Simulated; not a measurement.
## Property card for BaCd

Level of theory: DFT r2SCAN, scalar-relativistic, plane waves, PAW.

Plane waves to 500 eV, a k mesh through Γ of 10×10×10 on the computed 2-atom cell and Gaussian smearing (0.10 eV); no spin polarisation.

The structure is relaxed at this level of theory with its symmetry kept. Whether it is the stable form of this composition wasn't checked.

```
Ba Cd
1.0
     4.24073    0.00000    0.00000
     0.00000    4.24073    0.00000
     0.00000    0.00000    4.24073
Ba Cd
1 1
Cartesian
  0.0000 0.0000 0.0000
  2.1204 2.1204 2.1204
```

**Question.** Formation energy from the elements' standard states (uncorrected)?

**Answer.** -0.346 eV/atom.

**Question.** Density of states at the Fermi level?

**Answer.** 1.43 states/eV per cell.

**Question.** Bulk modulus?

**Answer.** 21.4 GPa.

**Question.** Its pressure derivative?

**Answer.** 3.9.

**Question.** Bader charges (e)?

**Answer.** Ba (1 in the cell) 1.07, Cd (1 in the cell) -1.07.

Spin-orbit coupling is left out, which matters for the bands of heavy elements.

Run times: 8 of the runs behind this took 8.2 to 51 s of wall time each (median 9.5 s), on one thread (processor not recorded). Of these: r2SCAN single point (5 runs), 9.4 to 28 s each; r2SCAN cell relaxation, 51 s. The times give a sense of scale, and aren't a controlled comparison. The program was a development build.
